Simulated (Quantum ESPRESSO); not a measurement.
# AlPt (Pm-3m) in Quantum ESPRESSO: notebook

One crystal, AlPt, is run at these levels: PBEsol, PBE, LDA; tasks: phonons, phonon dispersion.

Everything below comes from runs of Quantum ESPRESSO 7.5. Logs are shortened: lines on timing, memory, paths and dates and some standing lists are left out, and cuts for length are marked.

**1. Starting point**

The structure is cubic, space group Pm-3m (No. 221). Conventional cell: a = 3.092 Å, b = 3.092 Å, c = 3.092 Å, α = 90.00°, β = 90.00°, γ = 90.00°. Pt (site symmetry m-3m) has 8 Al at 2.68 Å as nearest neighbours. Around Al (site symmetry m-3m) lie 8 Pt at 2.68 Å.

Measurements of this composition are mostly on another form, of space group No. 198.

**2. Phonons, PBEsol**

The input, pw.in:

```
&CONTROL
  calculation = 'scf'
  prefix = 'pwscf'
  outdir = './tmp'
  pseudo_dir = './pseudo'
  tprnfor = .true.
  tstress = .true.
  disk_io = 'low'
/
&SYSTEM
  ibrav = 0
  nat = 2
  ntyp = 2
  ecutwfc = 45
  ecutrho = 360
  nbnd = 16
  occupations = 'smearing'
  smearing = 'mp'
  degauss = 0.01999163
/
&ELECTRONS
  conv_thr = 4d-10
  electron_maxstep = 120
  mixing_beta = 0.5
/
ATOMIC_SPECIES
Pt   195.0840 pt_pbesol_v1.4.uspp.F.UPF
Al    26.9815 al_pbesol_v1.uspp.F.UPF
CELL_PARAMETERS angstrom
   3.0915460000    0.0000000000    0.0000000000
   0.0000000000    3.0915460000    0.0000000000
   0.0000000000    0.0000000000    3.0915460000
ATOMIC_POSITIONS crystal
Pt     0.5000000000    0.5000000000    0.5000000000
Al     0.0000000000    0.0000000000    0.0000000000
K_POINTS automatic
9 9 9 0 0 0
```

The input, relax.in:

```
&CONTROL
  calculation = 'vc-relax'
  prefix = 'pwscf'
  outdir = './tmp'
  pseudo_dir = './pseudo'
  tprnfor = .true.
  tstress = .true.
  disk_io = 'low'
  nstep = 40
  forc_conv_thr = 0.0001
  etot_conv_thr = 1d-06
/
&SYSTEM
  ibrav = 0
  nat = 2
  ntyp = 2
  ecutwfc = 45
  ecutrho = 360
  nbnd = 16
  occupations = 'smearing'
  smearing = 'mp'
  degauss = 0.01999163
/
&ELECTRONS
  conv_thr = 4d-10
  electron_maxstep = 120
  mixing_beta = 0.5
/
&IONS
  ion_dynamics = 'bfgs'
/
&CELL
  cell_dynamics = 'bfgs'
  press = 0
  press_conv_thr = 0.2
/
ATOMIC_SPECIES
Pt   195.0840 pt_pbesol_v1.4.uspp.F.UPF
Al    26.9815 al_pbesol_v1.uspp.F.UPF
CELL_PARAMETERS angstrom
   3.0915460000    0.0000000000    0.0000000000
   0.0000000000    3.0915460000    0.0000000000
   0.0000000000    0.0000000000    3.0915460000
ATOMIC_POSITIONS crystal
Pt     0.5000000000    0.5000000000    0.5000000000
Al     0.0000000000    0.0000000000    0.0000000000
K_POINTS automatic
9 9 9 0 0 0
```

The input, scf2.in:

```
&CONTROL
  calculation = 'scf'
  prefix = 'pwscf'
  outdir = './tmp'
  pseudo_dir = './pseudo'
  tprnfor = .true.
  tstress = .true.
  disk_io = 'low'
/
&SYSTEM
  ibrav = 0
  nat = 2
  ntyp = 2
  ecutwfc = 45
  ecutrho = 360
  nbnd = 16
  occupations = 'smearing'
  smearing = 'mp'
  degauss = 0.01999163
/
&ELECTRONS
  conv_thr = 1d-13
  electron_maxstep = 120
  mixing_beta = 0.5
  startingpot = 'file'
  startingwfc = 'file'
/
ATOMIC_SPECIES
Pt   195.0840 pt_pbesol_v1.4.uspp.F.UPF
Al    26.9815 al_pbesol_v1.uspp.F.UPF
CELL_PARAMETERS angstrom
   3.0578972739    0.0000000000    0.0000000000
   0.0000000000    3.0578972739    0.0000000000
   0.0000000000    0.0000000000    3.0578972739
ATOMIC_POSITIONS crystal
Pt     0.5000000000    0.5000000000    0.5000000000
Al     0.0000000000    0.0000000000    0.0000000000
K_POINTS automatic
9 9 9 0 0 0
```

The input, ph.in:

```
phonons of AlPt
&INPUTPH
  prefix = 'pwscf'
  outdir = './tmp'
  tr2_ph = 1d-18
  fildyn = 'dyn'
  niter_ph = 90
  alpha_mix(1) = 0.4
/
0.0000000000 0.0000000000 0.0000000000
```

The input, dynmat.in:

```
&INPUT
  fildyn = 'dyn'
  asr = 'crystal'
  filout = 'dynmat.disp'
  fileig = 'dynmat.eig'
/
```

Potentials or basis: GBRV 1.5 PBEsol.

Command:

```console
OMP_NUM_THREADS=1 pw.x -in pw.in > pw.out
OMP_NUM_THREADS=1 pw.x -in relax.in > relax.out
OMP_NUM_THREADS=1 pw.x -in scf2.in > scf2.out
OMP_NUM_THREADS=1 ph.x -in ph.in > ph.out
OMP_NUM_THREADS=1 dynmat.x -in dynmat.in > dynmat.out
```

pw.out:

```text
This program is part of the open-source Quantum ESPRESSO suite
     for quantum simulation of materials; please cite
[... 9 lines left out ...]
     --------------------
     sticks:   dense  smooth     PW     G-vecs:    dense   smooth      PW
     Sum         973     489    149                22983     8217    1419

     Using Slab Decomposition

     bravais-lattice index     =            0
     lattice parameter (alat)  =       5.8422  a.u.
     unit-cell volume          =     199.3994 (a.u.)^3
     number of atoms/cell      =            2
     number of atomic types    =            2
     number of electrons       =        19.00
     number of Kohn-Sham states=           16
     kinetic-energy cutoff     =      45.0000  Ry
     charge density cutoff     =     360.0000  Ry
     scf convergence threshold =      4.0E-10
     mixing beta               =       0.5000
     number of iterations used =            8  plain     mixing
     Exchange-correlation= SLA  PW   PSX  PSC
                           (   1   4  10   8   0   0   0)

     celldm(1)=   5.842175  celldm(2)=   0.000000  celldm(3)=   0.000000
     celldm(4)=   0.000000  celldm(5)=   0.000000  celldm(6)=   0.000000

     crystal axes: (cart. coord. in units of alat)
               a(1) = (   1.000000   0.000000   0.000000 )
               a(2) = (   0.000000   1.000000   0.000000 )
               a(3) = (   0.000000   0.000000   1.000000 )

     reciprocal axes: (cart. coord. in units 2 pi/alat)
               b(1) = (  1.000000  0.000000  0.000000 )
               b(2) = (  0.000000  1.000000  0.000000 )
               b(3) = (  0.000000  0.000000  1.000000 )

     PseudoPot. # 1 for Pt read from file:
     pt_pbesol_v1.4.uspp.F.UPF
     Pseudo is Ultrasoft + core correction, Zval = 16.0
     Generated by new atomic code, or converted to UPF format
     Using radial grid of  985 points,  6 beta functions with:
                l(1) =   0
                l(2) =   0
                l(3) =   1
                l(4) =   1
                l(5) =   2
                l(6) =   2
     Q(r) pseudized with  8 coefficients,  rinner =    1.300   1.300   1.300
                                                       1.300   1.300

     PseudoPot. # 2 for Al read from file:
     al_pbesol_v1.uspp.F.UPF
     Pseudo is Ultrasoft + core correction, Zval =  3.0
     Generated by new atomic code, or converted to UPF format
     Using radial grid of  893 points,  3 beta functions with:
                l(1) =   0
                l(2) =   1
                l(3) =   2
     Q(r) pseudized with  8 coefficients,  rinner =    0.900   0.900   0.900
                                                       0.900   0.900

     atomic species   valence    mass     pseudopotential
     Pt               16.00   195.08400     Pt( 1.00)
     Al                3.00    26.98150     Al( 1.00)

     48 Sym. Ops., with inversion, found

   Cartesian axes

     site n.     atom                  positions (alat units)
         1        Pt     tau(   1) = (   0.5000000   0.5000000   0.5000000  )
         2        Al     tau(   2) = (   0.0000000   0.0000000   0.0000000  )

     number of k points=    35  Methfessel-Paxton smearing, width (Ry)=  0.0200
                       cart. coord. in units 2pi/alat
        k(    1) = (   0.0000000   0.0000000   0.0000000), wk =   0.0027435
        k(    2) = (   0.0000000   0.0000000   0.1111111), wk =   0.0164609
        k(    3) = (   0.0000000   0.0000000   0.2222222), wk =   0.0164609
        k(    4) = (   0.0000000   0.0000000   0.3333333), wk =   0.0164609
        k(    5) = (   0.0000000   0.0000000   0.4444444), wk =   0.0164609
        k(    6) = (   0.0000000   0.1111111   0.1111111), wk =   0.0329218
[... 27 lines left out ...]
        k(   34) = (   0.3333333   0.4444444   0.4444444), wk =   0.0658436
        k(   35) = (   0.4444444   0.4444444   0.4444444), wk =   0.0219479

     Dense  grid:    22983 G-vectors     FFT dimensions: (  36,  36,  36)

     Smooth grid:     8217 G-vectors     FFT dimensions: (  25,  25,  25)

     Initial potential from superposition of free atoms

     starting charge      18.4976, renormalised to      19.0000

     negative rho (up, down):  1.907E-01 0.000E+00
     Starting wfcs are   16 randomized atomic wfcs

     Self-consistent Calculation

     iteration #  1     ecut=    45.00 Ry     beta= 0.50
     Davidson diagonalization with overlap
     ethr =  1.00E-02,  avg # of iterations =  4.7

     negative rho (up, down):  1.743E-01 0.000E+00

     total energy              =    -216.41505652 Ry
     estimated scf accuracy    <       2.15914789 Ry

     iteration #  2     ecut=    45.00 Ry     beta= 0.50
     Davidson diagonalization with overlap
     ethr =  1.00E-02,  avg # of iterations =  2.1

     negative rho (up, down):  1.784E-01 0.000E+00

     total energy              =    -217.19897630 Ry
     estimated scf accuracy    <       1.15235892 Ry

     iteration #  3     ecut=    45.00 Ry     beta= 0.50
     Davidson diagonalization with overlap
     ethr =  6.07E-03,  avg # of iterations =  1.1

     negative rho (up, down):  1.760E-01 0.000E+00

     total energy              =    -217.34069703 Ry
     estimated scf accuracy    <       0.02758032 Ry

     iteration #  4     ecut=    45.00 Ry     beta= 0.50
     Davidson diagonalization with overlap
     ethr =  1.45E-04,  avg # of iterations =  2.5

     negative rho (up, down):  1.760E-01 0.000E+00

     total energy              =    -217.34932783 Ry
     estimated scf accuracy    <       0.02087439 Ry

     iteration #  5     ecut=    45.00 Ry     beta= 0.50
     Davidson diagonalization with overlap
     ethr =  1.10E-04,  avg # of iterations =  1.4

     negative rho (up, down):  1.766E-01 0.000E+00

     total energy              =    -217.35262630 Ry
     estimated scf accuracy    <       0.00010791 Ry
[... 10 lines left out ...]
     iteration #  7     ecut=    45.00 Ry     beta= 0.50
     Davidson diagonalization with overlap
     ethr =  1.28E-08,  avg # of iterations =  2.3

     negative rho (up, down):  1.767E-01 0.000E+00

     total energy              =    -217.35267546 Ry
     estimated scf accuracy    <       0.00000008 Ry

     iteration #  8     ecut=    45.00 Ry     beta= 0.50
     Davidson diagonalization with overlap
     ethr =  3.95E-10,  avg # of iterations =  2.6

     negative rho (up, down):  1.767E-01 0.000E+00

     total energy              =    -217.35267546 Ry
     estimated scf accuracy    <       0.00000002 Ry

     iteration #  9     ecut=    45.00 Ry     beta= 0.50
     Davidson diagonalization with overlap
     ethr =  8.72E-11,  avg # of iterations =  2.0

     negative rho (up, down):  1.767E-01 0.000E+00

     total energy              =    -217.35267547 Ry
     estimated scf accuracy    <          3.7E-09 Ry

     iteration # 10     ecut=    45.00 Ry     beta= 0.50
     Davidson diagonalization with overlap
     ethr =  1.97E-11,  avg # of iterations =  1.3

     negative rho (up, down):  1.767E-01 0.000E+00

     End of self-consistent calculation

          k = 0.0000 0.0000 0.0000 (  1021 PWs)   bands (ev):

   -36.8031 -36.8031 -36.8031   4.7629  10.7661  10.7661  13.7236  13.7236
    13.7236  20.1785  20.1785  20.1785  25.4048  25.4048  25.7369  34.0557

          k = 0.0000 0.0000 0.1111 (  1013 PWs)   bands (ev):

   -36.8120 -36.8023 -36.8023   4.9890  10.8276  10.8415  13.5097  13.5097
    13.7453  18.9778  20.5826  20.5826  24.9943  25.6361  27.1519  32.9274

          k = 0.0000 0.0000 0.2222 (  1005 PWs)   bands (ev):

   -36.8345 -36.8005 -36.8005   5.6455  10.9286  10.9897  13.0399  13.0399
    13.8012  17.0956  21.6220  21.6220  24.0683  25.8854  30.0835  30.8051

          k = 0.0000 0.0000 0.3333 (  1028 PWs)   bands (ev):

   -36.8600 -36.7984 -36.7984   6.6639  10.5983  11.1867  12.5904  12.5904
    13.8656  15.8388  23.0161  23.0161  23.1443  26.2743  28.6991  28.6991

          k = 0.0000 0.0000 0.4444 (  1024 PWs)   bands (ev):

   -36.8766 -36.7971 -36.7971   7.8651   9.6438  11.3240  12.3307  12.3307
    13.9084  15.4518  22.5891  24.5131  24.5131  26.8068  26.8621  26.8621

          k = 0.0000 0.1111 0.1111 (  1007 PWs)   bands (ev):

   -36.8114 -36.8111 -36.8016   5.2128  10.8881  10.9267  13.2694  13.4837
    13.5896  19.3192  19.3647  20.9770  25.0075  26.5526  27.5579  31.7276

          k = 0.0000 0.1111 0.2222 (  1018 PWs)   bands (ev):

   -36.8337 -36.8093 -36.7998   5.8616  10.9773  11.0984  12.7862  13.0647
    13.6141  17.4177  20.2312  21.9953  24.3737  27.0727  29.6283  30.1430

          k = 0.0000 0.1111 0.3333 (  1019 PWs)   bands (ev):

   -36.8592 -36.8072 -36.7977   6.8661  10.6115  11.2864  12.4900  12.6258
    13.6846  16.0270  21.3354  23.3654  23.6093  27.4131  27.6948  28.6094

          k = 0.0000 0.1111 0.4444 (  1023 PWs)   bands (ev):

   -36.8757 -36.8058 -36.7964   8.0707   9.6208  11.4353  12.3700  12.3844
    13.7326  15.4793  22.2478  23.2939  24.8954  25.7195  26.7765  28.3702
[... 101 lines left out ...]
          k = 0.2222 0.3333 0.4444 (  1012 PWs)   bands (ev):

   -36.8679 -36.8501 -36.8230   9.1472  10.6297  10.9765  12.2574  13.2337
    14.4361  16.2136  19.3513  20.4632  22.3907  24.0934  26.4399  30.1521

          k = 0.2222 0.4444 0.4444 (  1017 PWs)   bands (ev):

   -36.8663 -36.8662 -36.8215   9.1657  10.8199  10.9531  12.1243  14.4539
    14.8868  16.1423  18.0377  19.0589  22.8431  25.1111  25.6384  28.2770

          k = 0.3333 0.3333 0.3333 (  1009 PWs)   bands (ev):

   -36.8498 -36.8490 -36.8490   9.1207  10.7240  10.7240  13.1933  13.3255
    13.3255  18.8279  18.9833  18.9833  22.4019  24.3028  24.3028  29.4186

          k = 0.3333 0.3333 0.4444 (  1015 PWs)   bands (ev):

   -36.8654 -36.8480 -36.8474   9.4372  10.4465  10.5251  13.3791  13.3932
    14.9520  16.9360  18.7748  20.2701  21.8590  22.6661  24.8653  27.6756

          k = 0.3333 0.4444 0.4444 (  1022 PWs)   bands (ev):

   -36.8638 -36.8637 -36.8462   9.5580  10.2926  10.3389  13.4777  14.6427
    15.7277  17.3304  17.8615  18.7569  22.2769  23.0562  23.8510  25.5234

          k = 0.4444 0.4444 0.4444 (  1016 PWs)   bands (ev):

   -36.8623 -36.8621 -36.8621   9.8331  10.0200  10.0200  14.7066  14.7066
    16.7297  17.2472  18.3654  18.3654  21.6236  22.5385  22.5385  23.4875

     the Fermi energy is    16.3113 ev

!    total energy              =    -217.35267547 Ry
     estimated scf accuracy    <          8.5E-12 Ry
     smearing contrib. (-TS)   =      -0.00018830 Ry
     internal energy E=F+TS    =    -217.35248717 Ry

     The total energy is F=E-TS. E is the sum of the following terms:
     one-electron contribution =     -54.93171305 Ry
     hartree contribution      =      40.49177464 Ry
     xc contribution           =     -61.03565344 Ry
     ewald contribution        =    -141.87689532 Ry

     convergence has been achieved in  10 iterations

     negative rho (up, down):  1.767E-01 0.000E+00

     Forces acting on atoms (cartesian axes, Ry/au):

     atom    1 type  1   force =     0.00000000    0.00000000    0.00000000
     atom    2 type  2   force =     0.00000000    0.00000000    0.00000000

     Total force =     0.000000     Total SCF correction =     0.000000

     Computing stress (Cartesian axis) and pressure

     negative rho (up, down):  1.767E-01 0.000E+00
          total   stress  (Ry/bohr**3)                   (kbar)     P=      -62.39
  -0.00042414   0.00000000   0.00000000          -62.39        0.00        0.00
   0.00000000  -0.00042414   0.00000000            0.00      -62.39        0.00
   0.00000000   0.00000000  -0.00042414            0.00        0.00      -62.39

=------------------------------------------------------------------------------=
   JOB DONE.
=------------------------------------------------------------------------------=
```

It took 2.1 min on 1 thread of Arm Neoverse V1, shared host; peak memory 0.13 GiB.

What came out:

```yaml
Free_energy: -2957.2514 eV
Relaxed_volume: 14.30 Å³/atom
Relaxed_cell: a = 3.058 Å, b = 3.058 Å, c = 3.058 Å, α = 90.00°, β = 90.00°, γ = 90.00°
Space_group_after_relaxing_to_0.05_Å: Pm-3m (No. 221)
Pressure_after_relaxing: -0.1 GPa
Band_gap_on_the_k_mesh: none (metal or under the smearing width)
Highest_phonon_frequency_at_Γ: 225 cm⁻¹
```

Step by step:
```tsv
step	energy change (eV)	largest force (eV/Å)	pressure (GPa)	volume (Å³)
1	0.0000	0.0000	-6.24	29.55
2	-0.0191	0.0000	-0.16	28.62
3	-0.0191	0.0000	0.01	28.59
```

Final structure:
```cif
data_structure
_symmetry_space_group_name_H-M 'P 1'
_symmetry_Int_Tables_number 1
_cell_length_a 3.0579
_cell_length_b 3.0579
_cell_length_c 3.0579
_cell_angle_alpha 90.000
_cell_angle_beta 90.000
_cell_angle_gamma 90.000
_cell_volume 28.59
loop_
_atom_site_label
_atom_site_type_symbol
_atom_site_fract_x
_atom_site_fract_y
_atom_site_fract_z
_atom_site_occupancy
Pt1 Pt 0.50000 0.50000 0.50000 1
Al1 Al 0.00000 0.00000 0.00000 1
```

Levels at points of the mesh, in eV from the Fermi level:
```csv
k point,band 5,band 6,band 7,band 8,band 9,band 10,band 11,band 12,band 13,band 14
"(0.00, 0.00, 0.00)",-5.82,-5.82,-2.69,-2.69,-2.69,3.91,3.91,3.91,9.20,9.20
```

Phonon frequencies in cm⁻¹ (negative: imaginary):
| q point | frequencies |
| --- | --- |
| (0.000, 0.000, 0.000) | -10 -10 -10 225 225 225 |

Optical modes at Γ, degenerate ones joined:
```csv
cm⁻¹,components,symmetry,active in
225,3,T1u,IR
```

Caveat: the mesh is thin for the phonons of a metal.

(Part 1 of 4 ends here.)
